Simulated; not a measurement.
What is wrong with this input? (Te2Mo)

The input below was meant for crystalline Te2Mo, with LDA, plane waves and PAW.

```yaml
crystal:
  lattice:
    - [6.3616090156, 0.0, 0.0]
    - [0.0, 3.48040306, 0.0]
    - [-0.0857412231, 0.0, 36.1758904685]
  atoms:
    - { symbol: Te, position: [0.07915213, 0.75, 0.44347268] }
    - { symbol: Te, position: [0.92084787, 0.25, 0.55652732] }
    - { symbol: Te, position: [0.5707489, 0.25, 0.45929642] }
    - { symbol: Te, position: [0.4292511, 0.75, 0.54070358] }
    - { symbol: Mo, position: [0.81865244, 0.75, 0.50253463] }
    - { symbol: Mo, position: [0.18134756, 0.25, 0.49746537] }
basis:
  ecutwfc: 420
kpoints:
  mp_grid: { grid: [6, 10, 1] }
hamiltonian:
  xc: lda
scf:
  occupations: { method: gaussian, width: 0.1 }
output:
  forces: true
  stress: true
  eigenvalues: true
magnetization:
  spin_orbit: true
```

Command:

```bash
dft run input.yaml --threads 1 --pin off --max-ram 2560MiB --backend cpu --events-out ev --progress --plain --runs-dir out
```

The program printed:

```text
Error: inconsistent input (magnetization.spin_orbit, magnetization.noncollinear): true requires noncollinear: true — spin–orbit coupling acts on 2-spinor wavefunctions; set both flags
```

**Question.** Why did this happen?

**Answer.** The fault is spin-orbit coupling without non-collinear spin. The coupling acts on two-component spinors. The cure is the spin-orbit key removed, as no coupling was intended (to keep it, non-collinear spin must be switched on).

The change to the input:

```diff
-magnetization:
-  spin_orbit: true
```

The mended run converges, with a pressure of -0.89 GPa, a largest force of 0.479 eV/Å, no gap.

The mended run took 86 s on 1 thread of Intel(R) Xeon(R) Processor @ 2.70GHz (shared host), peak memory 1.1 GiB.